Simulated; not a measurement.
## BiAu under strains and displacements

These are results of DFT PBEsol, scalar-relativistic, plane waves, PAW, not measurements.

Cutoff 420 eV; k points 14×14×8 on the computed 2-atom cell (Γ-centred); Gaussian smearing, width 0.10 eV; no spin polarisation.

Reference cell:

```xyz
2
Lattice="2.2232 -2.2010 0.0000 2.2232 2.2010 0.0000 -0.1657 0.0000 5.7036" Properties=species:S:1:pos:R:3 pbc="T T T"
Bi   -0.0828    0.0000    2.8518
Au    0.0000    0.0000    0.0000
```

Each variant moves atoms of this cell by the vectors given, if any (Å), and then applies a symmetric strain (tensor components, Cartesian axes). The reference cell isn't relaxed at this level. Energies are per atom at zero smearing, counted from the lowest variant. Pressure is positive in compression.

1. strain (xx yy zz yz xz xy, %) -1.98 -4.68 -5.29 0.00 0.76 0.00
2. no strain; moves: Bi1 (0.000, 0.000, 0.150)
3. strain (xx yy zz yz xz xy, %) 4.42 -2.32 2.95 0.00 -1.11 0.00
4. strain (xx yy zz yz xz xy, %) -4.42 6.23 2.92 0.00 -2.76 0.00

Task: Order the variants by energy, lowest first.

Result: 1 (0.0 meV/atom), 2 (9.7 meV/atom), 3 (39.0 meV/atom), 4 (39.2 meV/atom). Neighbours within 1 meV/atom are level.

Task: Order them by pressure, highest first.

Result: 1 (5.98 GPa), 2 (-2.61 GPa), 4 (-6.05 GPa), 3 (-6.12 GPa).

Spin–orbit coupling is left out, which can shift energies with elements as heavy as these.

Run times: 4 timed runs behind this (PBEsol single point; inputs of 2 atoms) needed 11 to 20 s of wall time each, on one thread (processor not recorded). The program was a development build.
